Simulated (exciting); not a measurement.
# AlIr (Pm-3m) in exciting: notebook

One crystal, AlIr, is run at these levels: LDA-VWN, LDA; tasks: band structure.

Everything below comes from runs of exciting sodium. Logs are shortened: lines on timing, memory, paths and dates and some standing lists are left out, and cuts for length are marked.

### Step 1. The undisturbed crystal

The structure is cubic, space group Pm-3m (No. 221). Conventional cell: a = 2.995 Å, b = 2.995 Å, c = 2.995 Å, α = 90.00°, β = 90.00°, γ = 90.00°. Ir (site symmetry m-3m) is surrounded by 8 Al at 2.59 Å. Al (site symmetry m-3m) is surrounded by 8 Ir at 2.59 Å.

The cell comes from a database or a generator and needn't be the stable form of this composition.

### Step 2. Band structure, LDA-VWN (cell strained at random at fixed volume)

input.xml

```xml
<input>
  <title>AlIr</title>
  <structure speciespath="./" tshift="false">
    <crystal scale="5.718464899">
      <basevect>0.999534610687 -0.013105398035 -0.027546516955</basevect>
      <basevect>-0.013105398035 0.990281389386 -0.005492582095</basevect>
      <basevect>-0.027546516955 -0.005492582095 0.979999444899</basevect>
    </crystal>
    <species speciesfile="Ir.xml" rmt="2.3">
      <atom coord="0.500000000000 0.500000000000 0.500000000000"/>
    </species>
    <species speciesfile="Al.xml" rmt="2">
      <atom coord="0.000000000000 0.000000000000 0.000000000000"/>
    </species>
  </structure>
  <groundstate do="fromscratch" ngridk="7 7 7" rgkmax="6.8" gmaxvr="14" lmaxapw="10" lmaxmat="10" lmaxvr="8" stype="Methfessel-Paxton 2" swidth="0.00036749" nempty="14" ValenceRelativity="iora*" epsengy="1e-05" epspot="1e-05" maxscl="60" outputlevel="high">
    <libxc exchange="XC_LDA_X" correlation="XC_LDA_C_VWN"/>
  </groundstate>
  <properties>
    <bandstructure>
      <plot1d>
        <path steps="120">
          <point coord="0 0 -0.5" label="X"/>
          <point coord="0 0 0" label="G"/>
          <point coord="0 0.5 0" label="Y" breakafter="true"/>
          <point coord="0 0.5 -0.5" label="L"/>
          <point coord="0 0 0" label="G"/>
          <point coord="0.5 -0.5 0" label="Z" breakafter="true"/>
          <point coord="0.5 -0.5 -0.5" label="N"/>
          <point coord="0 0 0" label="G"/>
          <point coord="0.5 0 0" label="M" breakafter="true"/>
          <point coord="0.5 0 -0.5" label="R"/>
          <point coord="0 0 0" label="G"/>
        </path>
      </plot1d>
    </bandstructure>
  </properties>
</input>
```

Potentials or basis: all-electron LAPW+lo, shipped species files, valence relativity iora*.

Command:

```console
> OMP_NUM_THREADS=1 exciting_smp
```

INFO.OUT:

```text
================================================================================
EXCITING SODIUM started
All units are atomic (Hartree, Bohr, etc.)
================================================================================

********************************************************************************
* Ground-state run starting from atomic densities                              *
********************************************************************************

++++++++++++++++++++++++++++++++++++++++++++++++++++++++++++++++++++++++++++++++
+ Starting initialization                                                      +
++++++++++++++++++++++++++++++++++++++++++++++++++++++++++++++++++++++++++++++++

 Lattice vectors (cartesian) :
      5.7158035865     -0.0749427587     -0.1575237903
     -0.0749427587      5.6628893653     -0.0314091379
     -0.1575237903     -0.0314091379      5.6040924267

 Reciprocal lattice vectors (cartesian) :
      1.1003132542      0.0147335632      0.0310109594
      0.0147335632      1.1097687850      0.0066340390
      0.0310109594      0.0066340390      1.1220868897

 Unit cell volume                           :     181.2146854160
 Brillouin zone volume                      :       1.3688196013

 Species :    1 (Ir)
     parameters loaded from                 :    Ir.xml
     name                                   :    iridium
     nuclear charge                         :     -77.00000000
     electronic charge                      :      77.00000000
     atomic mass                            :  350390.15590000
     muffin-tin radius                      :       2.30000000
     # of radial points in muffin-tin       :     450

     atomic positions (lattice) :
       1 :   0.50000000  0.50000000  0.50000000

 Species :    2 (Al)
     parameters loaded from                 :    Al.xml
     name                                   :    aluminium
     nuclear charge                         :     -13.00000000
     electronic charge                      :      13.00000000
     atomic mass                            :   49184.33493000
     muffin-tin radius                      :       2.00000000
     # of radial points in muffin-tin       :     300

     atomic positions (lattice) :
       1 :   0.00000000  0.00000000  0.00000000

 Total number of atoms per unit cell        :       2

 Spin treatment                             :    spin-unpolarised

 Number of Bravais lattice symmetries       :       2
 Number of crystal symmetries               :       2

 k-point grid                               :       7    7    7
 Total number of k-points                   :     172
 k-point set is reduced with crystal symmetries

 R^MT_min * |G+k|_max (rgkmax)              :       6.80000000
 Species with R^MT_min                      :       2 (Al)
 Maximum |G+k| for APW functions            :       3.40000000
 Maximum |G| for potential and density      :      14.00000000
 Polynomial order for pseudochg. density    :       9

 G-vector grid sizes                        :      27    27    25
 Total number of G-vectors                  :    8415

 Maximum angular momentum used for
     APW functions                          :      10
     computing H and O matrix elements      :      10
     potential and density                  :       8
     inner part of muffin-tin               :       2

 Total nuclear charge                       :     -90.00000000
 Total electronic charge                    :      90.00000000
 Total core charge                          :      52.00000000
 Total valence charge                       :      38.00000000

 Effective Wigner radius, r_s               :       0.78334683

 Number of empty states                     :      14
 Total number of valence states             :      34

 Maximum Hamiltonian size                   :     165
 Maximum number of plane-waves              :     132
 Total number of local-orbitals             :      33

 Exchange-correlation type                  :     100
     libxc; exchange: Slater exchange; correlation: Vosko, Wilk & Nusair (VWN5) (see libxc for references)

 Smearing scheme                            :    Methfessel-Paxton order 2, Phys. Rev. B 40, 3616 (1989)
 Smearing width                             :       0.00036749

 Using multisecant Broyden potential mixing

++++++++++++++++++++++++++++++++++++++++++++++++++++++++++++++++++++++++++++++++
+ Ending initialization                                                        +
++++++++++++++++++++++++++++++++++++++++++++++++++++++++++++++++++++++++++++++++

********************************************************************************
* Groundstate module started                                                   *
********************************************************************************
 Output level for this task is set to high

++++++++++++++++++++++++++++++++++++++++++++++++++++++++++++++++++++++++++++++++
+ Self-consistent loop started                                                 +
++++++++++++++++++++++++++++++++++++++++++++++++++++++++++++++++++++++++++++++++
 Density and potential initialised from atomic data

++++++++++++++++++++++++++++++++++++++++++++++++++++++++++++++++++++++++++++++++
+ SCF iteration number :    1                                                  +
++++++++++++++++++++++++++++++++++++++++++++++++++++++++++++++++++++++++++++++++
 Total energy                               :    -18078.61855130
 _______________________________________________________________
 Fermi energy                               :         0.48990600
 Kinetic energy                             :     20586.28746134
 Coulomb energy                             :    -38308.16251101
 Exchange energy                            :      -347.67498070
 Correlation energy                         :        -9.06852093
 Sum of eigenvalues                         :    -11070.34453011
 Effective potential energy                 :    -31656.63199145
 Coulomb potential energy                   :    -31183.18373867
 xc potential energy                        :      -473.44825278
 Hartree energy                             :      5724.58131650
 Electron-nuclear energy                    :    -42632.34637167
 Nuclear-nuclear energy                     :     -1400.39745584
 Madelung energy                            :    -22716.57064167
 Core-electron kinetic energy               :         0.00000000

 DOS at Fermi energy (states/Ha/cell)       :        10.41021116

 Electron charges :
     core                                   :        52.00000000
     core leakage                           :         0.00466417
     valence                                :        38.00000000
     interstitial                           :         4.25595581
     charge in muffin-tin spheres :
                  atom     1    Ir          :        74.78900048
                  atom     2    Al          :        10.95504371
     total charge in muffin-tins            :        85.74404419
     total charge                           :        90.00000000
[... 562 lines left out ...]
 Kinetic energy                             :     20578.96476135
 Coulomb energy                             :    -38312.16186142
 Exchange energy                            :      -347.83731058
 Correlation energy                         :        -9.07177609
 Sum of eigenvalues                         :    -11076.59981651
 Effective potential energy                 :    -31655.56457786
 Coulomb potential energy                   :    -31181.89651364
 xc potential energy                        :      -473.66806421
 Hartree energy                             :      5729.86789193
 Electron-nuclear energy                    :    -42641.63229751
 Nuclear-nuclear energy                     :     -1400.39745584
 Madelung energy                            :    -22721.21360460
 Core-electron kinetic energy               :         0.00000000

 DOS at Fermi energy (states/Ha/cell)       :        10.79032964

 Electron charges :
     core                                   :        52.00000000
     core leakage                           :         0.00447985
     valence                                :        38.00000000
     interstitial                           :         4.20003505
     charge in muffin-tin spheres :
                  atom     1    Ir          :        74.81641758
                  atom     2    Al          :        10.98354738
     total charge in muffin-tins            :        85.79996495
     total charge                           :        90.00000000

 RMS change in effective potential (target) :  0.917816E-09  ( 0.100000E-04)
 Absolute change in total energy   (target) :  0.819720E-06  ( 0.100000E-04)
 Charge distance                   (target) :  0.436808E-09  ( 0.100000E-04)

++++++++++++++++++++++++++++++++++++++++++++++++++++++++++++++++++++++++++++++++
| Convergency criteria checked for the last 2 iterations                       +
| Convergence targets achieved. Performing final SCF iteration                 +
++++++++++++++++++++++++++++++++++++++++++++++++++++++++++++++++++++++++++++++++
 Total energy                               :    -18090.10618692
 _______________________________________________________________
 Fermi energy                               :         0.45988748
 Kinetic energy                             :     20578.96476134
 Coulomb energy                             :    -38312.16186159
 Exchange energy                            :      -347.83731059
 Correlation energy                         :        -9.07177609
 Sum of eigenvalues                         :    -11076.59981654
 Effective potential energy                 :    -31655.56457788
 Coulomb potential energy                   :    -31181.89651366
 xc potential energy                        :      -473.66806422
 Hartree energy                             :      5729.86789209
 Electron-nuclear energy                    :    -42641.63229783
 Nuclear-nuclear energy                     :     -1400.39745584
 Madelung energy                            :    -22721.21360476
 Core-electron kinetic energy               :         0.00000000

 DOS at Fermi energy (states/Ha/cell)       :        10.79029629

 Electron charges :
     core                                   :        52.00000000
     core leakage                           :         0.00447985
     valence                                :        38.00000000
     interstitial                           :         4.20003505
     charge in muffin-tin spheres :
                  atom     1    Ir          :        74.81641757
                  atom     2    Al          :        10.98354738
     total charge in muffin-tins            :        85.79996495
     total charge                           :        90.00000000

++++++++++++++++++++++++++++++++++++++++++++++++++++++++++++++++++++++++++++++++
+ Self-consistent loop stopped                                                 +
++++++++++++++++++++++++++++++++++++++++++++++++++++++++++++++++++++++++++++++++
 STATE.OUT is written

********************************************************************************
* Groundstate module stopped                                                   *
********************************************************************************

================================================================================
| EXCITING SODIUM stopped                                                      =
================================================================================
```

Run time: 1.9 min. Hardware: 1 thread of Arm Neoverse V2, shared host; peak memory 0.13 GiB.

Results:

```yaml
Band_gap_on_the_k_mesh: none (metal or under the smearing width)
All_electrons_inside_the_program's_atomic_spheres: Ir 74.82; Al 10.98 (radii Ir 2.3, Al 2.0 bohr)
```

Levels at the corners of the path, in eV from the Fermi level:
```tsv
point	band 17	band 18	band 19	band 20	band 21	band 22
X	-3.87	-3.63	-1.56	0.46	5.91	8.80
Γ	-1.98	-1.79	-1.60	3.95	4.22	4.57
Y	-3.95	-3.44	-1.52	0.24	5.98	8.85
L	-3.33	-3.21	-3.02	-0.18	2.38	5.21
Γ	-1.98	-1.79	-1.60	3.95	4.22	4.57
Z	-3.18	-3.11	-3.04	-0.33	2.04	5.10
N	-0.25	-0.10	0.72	1.66	2.10	2.73
Γ	-1.98	-1.79	-1.60	3.95	4.22	4.57
M	-3.73	-3.52	-1.44	0.06	5.93	9.06
R	-3.30	-3.21	-2.76	-0.28	2.19	5.23
Γ	-1.98	-1.79	-1.60	3.95	4.22	4.57
```

Caveat: spin-orbit coupling is left out, which moves the levels of the heavy elements.

### Step 3. Band structure, LDA (volume scaled by 1.25)

run_exciting.py

```python
import subprocess
import xml.etree.ElementTree as ET
from ase.io import read
from ase.units import Bohr

atoms = read("POSCAR")
rmt = {'Ir': 2.3, 'Al': 2.0}  # bohr
tasks = """
<groundstate do="fromscratch" ngridk="9 9 9" rgkmax="6.8" gmaxvr="14" lmaxapw="12" lmaxmat="12" lmaxvr="8" xctype="LDA_PW" stype="Gaussian" swidth="0.00499791" nempty="14" ValenceRelativity="iora*" epsengy="1e-05" epspot="1e-05" maxscl="60" outputlevel="high" lradstep="2"/>
<properties>
  <bandstructure>
    <plot1d>
      <path steps="60">
        <point coord="0 0 0" label="G"/>
        <point coord="0 0.5 0" label="X"/>
        <point coord="0.5 0.5 0" label="M"/>
        <point coord="0 0 0" label="G"/>
        <point coord="0.5 0.5 0.5" label="R"/>
        <point coord="0 0.5 0" label="X" breakafter="true"/>
        <point coord="0.5 0.5 0" label="M"/>
        <point coord="0.5 0.5 0.5" label="R"/>
      </path>
    </plot1d>
  </bandstructure>
</properties>
"""

root = ET.Element("input")
ET.SubElement(root, "title").text = "AlIr"
structure = ET.SubElement(root, "structure", speciespath="./", tshift="false")
crystal = ET.SubElement(structure, "crystal", scale="1.0")
for vector in atoms.cell / Bohr:
    ET.SubElement(crystal, "basevect").text = " ".join(f"{x:.12f}" for x in vector)
symbols = atoms.get_chemical_symbols()
for element in dict.fromkeys(symbols):
    species = ET.SubElement(structure, "species", speciesfile=element + ".xml", rmt=str(rmt[element]))
    for symbol, position in zip(symbols, atoms.get_scaled_positions(wrap=False)):
        if symbol == element:
            ET.SubElement(species, "atom", coord=" ".join(f"{x:.12f}" for x in position))
root.extend(ET.fromstring("<tasks>" + tasks + "</tasks>"))
ET.indent(root)
ET.ElementTree(root).write("input.xml")
subprocess.run(["exciting_smp"], check=True)
```

POSCAR

```
AlIr
1.0
    3.2257864250      0.0000000000      0.0000000000
    0.0000000000      3.2257864250      0.0000000000
    0.0000000000      0.0000000000      3.2257864250
Ir Al
1 1
Direct
    0.5000000000      0.5000000000      0.5000000000
    0.0000000000      0.0000000000      0.0000000000
```

Potentials or basis: all-electron LAPW+lo, shipped species files, valence relativity iora*.

Command:

```console
> OMP_NUM_THREADS=1 python run_exciting.py
```

Run time: 78 s. Hardware: 1 thread of Arm Neoverse V2, shared host; peak memory 0.23 GiB.

Results (log left out):

```
Band gap on the k mesh                            : none (metal or under the smearing width)
All electrons inside the program's atomic spheres : Ir 74.58; Al 10.79 (radii Ir 2.3, Al 2.0 bohr)
Density of states at the Fermi level              : 0.99 states/eV per cell
```

Levels at the corners of the path, in eV from the Fermi level:
```
point  band 16  band 17  band 18  band 19  band 20  band 21  band 22  band 23
    Γ    -4.13    -1.28    -1.28    -1.28     3.83     3.83     3.83     8.24
    X    -3.58    -2.68    -2.68    -1.10     0.08     6.51     8.53     8.53
    M    -2.36    -2.36    -2.30    -2.30    -0.24     1.54     3.38     7.73
    Γ    -4.13    -1.28    -1.28    -1.28     3.83     3.83     3.83     8.24
    R    -4.99    -0.18    -0.18     0.15     2.28     2.28     2.28     4.60
    X    -3.58    -2.68    -2.68    -1.10     0.08     6.51     8.53     8.53
    M    -2.36    -2.36    -2.30    -2.30    -0.24     1.54     3.38     7.73
    R    -4.99    -0.18    -0.18     0.15     2.28     2.28     2.28     4.60
```

Caveat: spin-orbit coupling is left out, which moves the levels of the heavy elements.

### Step 4. For comparison

An earlier run on the cell as given: functional PBEsol; potentials or basis all-electron LAPW+lo, shipped species files, valence relativity iora*; rgkmax 7.8; k mesh 9 × 9 × 9; occupations fermi-dirac, width 0.05 eV; no spin polarisation.

- Band gap on the k mesh: none (metal or under the smearing width)
- All electrons inside the program's atomic spheres: Ir 74.80; Al 10.97 (radii Ir 2.3, Al 2.0 bohr)

### Step 5. Overview

| task | level | cell | k mesh | smearing | outputlevel | lmaxapw (and lmaxmat) | rgkmax | other keys | gap on the mesh (eV) |
| --- | --- | --- | --- | --- | --- | --- | --- | --- | --- |
| band structure | LDA-VWN | cell strained at random at fixed volume | 7 × 7 × 7 | methfessel-paxton-2 0.01 eV | high | 10 | 6.8 | - | none |
| band structure | LDA | volume scaled by 1.25 | 9 × 9 × 9 | gaussian 0.136 eV | high | 12 | 6.8 | lradstep = 2; lmaxapw = 12; lmaxmat = 12 | none |
| single point | PBEsol | as given | 9 × 9 × 9 | fermi-dirac 0.05 eV | - | 10 | 7.8 | - | none |

Alike in all rows: potentials or basis all-electron LAPW+lo, shipped species files, valence relativity iora*; no spin polarisation.

Caveats: spin-orbit coupling is left out, which moves the levels of the heavy elements (some runs); the free energy is that total less TS from the occupations (some runs).

Compare energies only between runs with the same functional and basis.
